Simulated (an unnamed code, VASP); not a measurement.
# Two plane-wave programs on HgSe

INCAR

```
SYSTEM = HgSe
PREC = Accurate
ENCUT = 520
EDIFF = 1E-7
ISMEAR = -1
SIGMA = 0.05
LREAL = .False.
LASPH = .True.
NELM = 60
ALGO = Normal
ISIF = 2
LWAVE = .False.
LCHARG = .False.
GGA = PE
NBANDS = 16
```

File KPOINTS:

```
Automatic mesh
0
Gamma
  8 8 8
  0 0 0
```

File POSCAR:

```
HgSe
1.0
    0.0000000000      2.8453175664      2.8453175664
    2.8453175664      0.0000000000      2.8453175664
    2.8453175664      2.8453175664      0.0000000000
Hg Se
1 1
Direct
    0.0000000000      0.0000000000      0.0000000000
    0.5000000000      0.5000000000      0.5000000000
```

Contents of input.yaml:

```yaml
crystal:
  lattice:
    - [0.0, 2.8453175664, 2.8453175664]
    - [2.8453175664, 0.0, 2.8453175664]
    - [2.8453175664, 2.8453175664, 0.0]
  atoms:
    - { symbol: Hg, position: [0.0, 0.0, 0.0] }
    - { symbol: Se, position: [0.5, 0.5, 0.5] }
hamiltonian:
  xc: pbe
  pseudopotentials: { kind: paw }
kpoints:
  mp_grid: { grid: [8, 8, 8] }
scf:
  occupations: { method: fermi_dirac, width: 0.05 }
output:
  forces: true
  stress: true
  eigenvalues: true
```

Change from the starting cell: volume scaled by 0.94.

Alike in both runs: task single point; functional PBE; k mesh 8 × 8 × 8; occupations fermi-dirac, width 0.05 eV; no spin polarisation.

```csv
,VASP,unnamed code
version,VASP 6.6.1,unnamed code
potentials or method,"VASP PAW PBE potentials, release 64 (Hg, Se)",unnamed-code PAW
plane-wave cutoff (eV),520,420
valence electrons in the cell,18,36
```

VASP gave:

- gap on the k mesh at the Fermi level (eV): none
- pressure (GPa): 4.0

Question: What did the unnamed code give for the same quantities?

Answer: gap on the k mesh at the Fermi level (eV): none; pressure (GPa): 3.6.

A gap of «none» marks a metal or a gap that the smearing closes. The two sets of potentials don't hold the same shells in valence.

The runs have no spin-orbit coupling, so splittings on Hg are missing.

How long it took:

|  | VASP | unnamed code |
| --- | --- | --- |
| wall time | not given | 1.1 s |
| run on | 1 core | 2 threads |
| processor | Intel Xeon Platinum 8488C (Sapphire Rapids) | Intel Xeon Platinum 8488C (Sapphire Rapids) |
| launch command | `mpirun -np 1 vasp_std > vasp.out` | `dft run input.yaml --threads 2 --pin off --max-ram 5120MiB --backend cpu --events-out ev --progress --plain --runs-dir out` |

Each time is that of a single run on a host shared with other jobs, which can slow it. A run may also have computed things that aren't shown. The unnamed code was a development build.
